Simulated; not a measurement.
LuN (rocksalt structure)

**What was measured.** A cell as deposited of cubic LuN (space group Fm-3m), temperature not stated, from the Crystallography Open Database (1963), has a = 4.766 Å and 13.53 Å³/atom.

Computed with an electronic-structure code (plane waves, PAW, 420 eV cutoff): PBE, scalar-relativistic, no spin polarisation, Γ-centred 12×12×12 mesh, 0.05 eV Gaussian smearing. The datasets are the program's generated set soft_2.

```cif
data_structure
_symmetry_space_group_name_H-M 'Fm-3m'
_symmetry_Int_Tables_number 225
_cell_length_a 4.7619
_cell_length_b 4.7619
_cell_length_c 4.7619
_cell_angle_alpha 90.000
_cell_angle_beta 90.000
_cell_angle_gamma 90.000
_cell_volume 107.98
loop_
_atom_site_label
_atom_site_type_symbol
_atom_site_symmetry_multiplicity
_atom_site_Wyckoff_symbol
_atom_site_fract_x
_atom_site_fract_y
_atom_site_fract_z
_atom_site_occupancy
Lu1 Lu 4 b 0.50000 0.00000 0.00000 1
N1 N 4 a 0.00000 0.00000 0.00000 1
```

The start was a prototype's sites filled with these elements; the Crystallography Open Database holds the compound in this structure.

The cell above was scaled in volume, its shape and atoms being fixed by the lattice's symmetry. Energies are counted from the cell above.

Cell and atoms are those of this level's equilibrium.

```
V (Å³/atom)  ΔE (meV/atom)  P from the stress (GPa)
     12.755          23.99                    10.82
     12.957          12.37                     7.59
     13.227           2.99                     3.60
     13.497           0.00                     0.00
     13.767           2.80                    -3.24
     14.037          10.76                    -6.16
     14.442          31.33                   -10.03
     14.847          60.98                   -13.37
```

Do the energies and the pressures agree? Compare −ΔE/ΔV between neighbouring points (1 meV/Å³ = 0.1602 GPa) with the mean of their pressures.

```
interval (Å³/atom)  −ΔE/ΔV (GPa)  mean P (GPa)
    12.75 to 12.96           9.2           9.2
    12.96 to 13.23           5.6           5.6
    13.23 to 13.50           1.8           1.8
    13.50 to 13.77          -1.7          -1.6
    13.77 to 14.04          -4.7          -4.7
    14.04 to 14.44          -8.1          -8.1
    14.44 to 14.85         -11.7         -11.7
```
They differ by 0.05 GPa at most.

What do the two routes give for V0, B0 and B0′?

A third-order Birch–Murnaghan fit of the energies: V0 = 13.50 Å³/atom, B0 = 171 GPa, B0′ = 4.2. A polynomial of P in ln V, with B = −dP/d ln V at P = 0: V0 = 13.50 Å³/atom, B0 = 170 GPa, B0′ = 4.1.

Gaps on the mesh from the smallest volume to the largest (eV): metal, metal, metal, metal, metal, 0.03, 0.12, 0.20.

B0·V0 = 170.7 GPa × 13.50 Å³ = 14.38 eV/atom sets the scale: near the minimum ΔE ≈ ½ B0 V0 x², with x = V/V0 − 1, and a pressure of 1.7 GPa squeezes the volume by about 1 %. At the ends of the curve: x = −5.5 % predicts 21.8 meV/atom and the run gives 24.0; x = +10.0 % predicts 71.9 meV/atom and the run gives 61.0. The lopsidedness is anharmonic: atoms resist being pushed together more than being pulled apart.

**Comparison.** The computed cell (4.762 Å, 13.50 Å³/atom) differs from the database's by −0.3 % in volume, about −0.1 % in length. Agreement this close is partly luck: the calculation is for a static lattice, the crystal has zero-point motion and thermal expansion.

Scalar-relativistic only: spin–orbit splittings of the heavy atoms' levels are missing.

Timing: 8 of the runs behind this (PBE single point; inputs of 2 atoms) took 0.78 to 5.8 s of wall time each (median 0.86 s), on 2 threads of Intel Xeon 6975P-C (Granite Rapids). Launch command: `dft run input.yaml --threads 2 --pin off --max-ram 3072MiB --backend cpu --events-out ev --progress --plain --runs-dir out`. The hosts were shared with other jobs. The program was a development build.
